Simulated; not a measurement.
**One structure type (Fm-3m), one member withheld**

The calculation used an electronic-structure code, DFT, r2SCAN, all-electron LAPW, scalar-relativistic.

All cells have space group Fm-3m and are held fixed (conventional cell and sites). Prototypes and MP cells are computed structures that needn't be known or stable phases of these compounds. Gaps are the smallest over the k mesh and a high-symmetry path; Bader charges come from PAW runs of the same cells. Semilocal functionals give too small gaps and can close them; gaps under 0.4 eV may also close off the mesh.

No spin–orbit coupling, which matters for the heavy atoms here.

CdF2: a = 5.40 Å, b = 5.40 Å, c = 5.40 Å; Cd 4a (0.000 0.000 0.000), F 8c (0.250 0.750 0.750); 8×8×8 mesh, smearing 0.01 eV, MP-relaxed cell mp-241
PbF2: a = 5.92 Å, b = 5.92 Å, c = 5.92 Å; Pb 4a (0.000 0.000 0.000), F 8c (0.250 0.250 0.750); 7×7×7 mesh, smearing 0.02 eV, MP-relaxed cell mp-315
BaF2: a = 6.23 Å, b = 6.23 Å, c = 6.23 Å; Ba 4a (0.000 0.000 0.000), F 8c (0.250 0.750 0.750); 8×8×8 mesh, smearing 0.02 eV, MP-relaxed cell mp-1029
CaF2: a = 5.52 Å, b = 5.52 Å, c = 5.52 Å; Ca 4a (0.000 0.000 0.000), F 8c (0.250 0.250 0.750); 9×9×9 mesh, smearing 0.03 eV, MP-relaxed cell mp-2741

```csv
compound,P (GPa),gap (eV),Bader charges (e)
CdF2,-0.8,3.77,"Cd +1.53, F -0.77"
BaF2,-0.9,7.35,"Ba +1.72, F -0.86"
CaF2,-3.5,7.78,"Ca +1.70, F -0.85"
```

Question: Predict the row of PbF2 (its pressure aside) (no spin polarisation).

Answer: Gap (eV): 4.93, Bader charges (e): Pb +1.62, F -0.81.

Run times: 8 timed runs behind this (inputs of 3 atoms) needed 14 to 28 s of wall time each (median 21 s), on one thread (processor not recorded). The program was a development build.
